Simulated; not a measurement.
## InAs: single point with PBE

The system is InAs.

```
In As
1.0
     4.31140    0.00000    0.00000
    -2.15570    3.73378    0.00000
     0.00000    0.00000    7.08879
In As
2 2
Cartesian
  0.0000 2.4892 0.0042
  2.1557 1.2446 3.5486
  0.0000 2.4892 2.6577
  2.1557 1.2446 6.2021
```

Measurements of this composition are mostly on another form, of space group No. 216.

```
Program             : unnamed code
Task                : single point
Functional          : PBE
Potentials or basis : built-in PAW
Cutoff              : 420 eV (not typed: the program's choice for these potentials)
k mesh              : 7 × 7 × 4
Occupations         : fermi-dirac, width 0.05 eV
Spin                : no spin polarisation
```

| Item | Value |
| --- | --- |
| Pressure | 2.0 GPa |
| Largest force | 0.009 eV/Å |
| Band gap on the k mesh | none (metal or under the smearing width) |

Forces on the atoms (eV/Å):
```
In   0.000  0.000  0.009
In   0.000  0.000  0.009
As   0.000  0.000 -0.009
As   0.000  0.000 -0.009
```

Levels at points of the mesh, in eV from the Fermi level:
| k point | band 25 | band 26 | band 27 | band 28 | band 29 | band 30 | band 31 | band 32 |
| --- | --- | --- | --- | --- | --- | --- | --- | --- |
| (0.00, 0.00, 0.00) | -1.03 | -0.37 | -0.12 | -0.02 | -0.02 | 0.65 | 3.73 | 3.73 |
| (0.00, 0.00, -0.50) | -0.58 | -0.58 | -0.58 | -0.58 | 1.19 | 1.19 | 4.36 | 4.36 |

Run time: 3.5 s on 2 threads of INTEL(R) XEON(R) PLATINUM 8581C CPU @ 2.10GHz (Emerald Rapids), with other jobs on the host, peak memory 0.46 GiB.

Caveat: this crystal is a semiconductor, whose small gap the functional closes, so the metal is an error of the method.
